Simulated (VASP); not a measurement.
Crystal: TaF3.

```xyz
4
Lattice="3.9012 0.0000 0.0000 0.0000 3.9012 0.0000 0.0000 0.0000 3.9012" Properties=species:S:1:pos:R:3 pbc="T T T"
Ta    0.0000    0.0000    0.0000
F     0.0000    0.0000    1.9506
F     0.0000    1.9506    0.0000
F     1.9506    0.0000    0.0000
```

* Program: VASP 6.6.1
* Task: relaxation of cell and atoms
* Functional: RPBE
* Dispersion: D4
* Potentials or basis: VASP PAW PBE potentials, release 64 (Ta_pv, F)
* Cutoff: 600 eV
* k mesh: 5 × 5 × 5
* Occupations: fermi-dirac, width 0.05 eV
* Spin: no spin polarisation

At the start: pressure 27.0 GPa; volume 14.84 Å³/atom.

Problem. Where does the relaxation end?

Solution. Over 4 steps the energy falls by 205.1 meV/atom and the volume is 17.72 Å³/atom (+19.4 %); space group Pm-3m (No. 221, to 0.05 Å).

The path:
```csv
step,energy change (eV),largest force (eV/Å),pressure (GPa),volume (Å³)
1,0.0000,0.0000,26.98,59.37
2,-0.2861,0.0000,-11.81,83.54
3,-0.8202,0.0000,-0.30,71.11
4,-0.8204,0.0000,0.04,70.87
```

Final structure:
```
CELL_PARAMETERS angstrom
4.13821 0.00000 0.00000
0.00000 4.13821 0.00000
0.00000 0.00000 4.13821
ATOMIC_POSITIONS crystal
Ta 0.00000 0.00000 0.00000
F 0.00000 0.00000 0.50000
F 0.00000 0.50000 0.00000
F 0.50000 0.00000 0.00000
```

Caveat: the volume moved by over 15 % at a fixed basis, so the end points are rough; the PAW data sets were made with another functional, which shifts forces and pressure a little; pairwise dispersion overbinds metals, which lowers pressure and volume.

Time and hardware: the RPBE+D4 cell relaxation behind this (4 atoms in its input) took 25 s on one MPI rank of AMD EPYC 9R45 (Zen 5). Command: `mpirun -np 1 vasp_std > vasp.out`. The host was shared with other jobs.
